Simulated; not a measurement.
Co3Mo:

```xyz
8
Lattice="5.1245 0.0000 0.0000 -2.5623 4.4379 0.0000 0.0000 0.0000 4.1125" Properties=species:S:1:pos:R:3 pbc="T T T"
Mo    2.5623    1.4793    3.0844
Mo    0.0000    2.9586    1.0281
Co    1.3116    3.7159    3.0844
Co    3.8739    0.7221    1.0281
Co    0.0000    1.4441    3.0844
Co    1.2506    0.7221    1.0281
Co   -1.3116    3.7159    3.0844
Co    2.5622    2.9938    1.0281
```

```yaml
Program: an electronic-structure code
Task: relaxation of cell and atoms
Functional: PBEsol
Potentials_or_basis: built-in PAW
Cutoff: "420 eV (not typed: the program's choice for these potentials)"
k_mesh: 6 × 6 × 7
Occupations: fermi-dirac, width 0.05 eV
Spin: collinear spin, ferromagnetic start
Starting_moments: "[1.0, 1.0, 2.0, 2.0, 2.0, 2.0, 2.0, 2.0] μB"
```

At the start: volume 11.69 Å³/atom.

Q: How do energy, volume and symmetry change on relaxing?

A: It ends after 7 steps and the volume is 11.08 Å³/atom (-5.2 %); space group P6_3/mmc (No. 194, to 0.05 Å); moment 1.51 μB per cell.

The path:
```
step  energy change (eV)  largest force (eV/Å)  volume (Å³)
   1              0.0000                0.0729        93.53
   2             -0.2184                0.1828        89.16
   3             -0.2269                0.0740        88.62
   4             -0.2278                0.0017        88.64
   5             -0.2245                0.0018        88.64
   6             -0.2245                0.0001        88.62
   7             -0.2245                0.0001        88.62
```

Final structure:
```
CELL_PARAMETERS angstrom
5.03832 0.00000 0.00000
-2.51916 4.36331 0.00000
0.00000 0.00000 4.03120
ATOMIC_POSITIONS crystal
Mo 0.66667 0.33333 0.75000
Mo 0.33333 0.66667 0.25000
Co 0.67629 0.83814 0.75000
Co 0.83814 0.16186 0.25000
Co 0.16186 0.32371 0.75000
Co 0.32371 0.16186 0.25000
Co 0.16186 0.83814 0.75000
Co 0.83814 0.67629 0.25000
```

Caveat: the plane-wave basis is chosen anew once the cell has moved, so the energies of steps on either side of that aren't comparable; the PAW data sets come from PBE, with cores solved anew for the run's functional, which leaves a small shift of forces and pressure; the starting moments weren't kept.

Time and hardware: the PBEsol cell relaxation behind this (8 atoms in its input) took 24 s of wall time on 4 threads of AMD EPYC 9R45 (Zen 5), with a peak memory of 0.83 GiB. Launch command: `dft run input.yaml --threads 4 --pin off --max-ram 11264MiB --backend cpu --events-out ev --progress --plain --runs-dir out`. The host was shared, so the time is rough. The program was a development build.
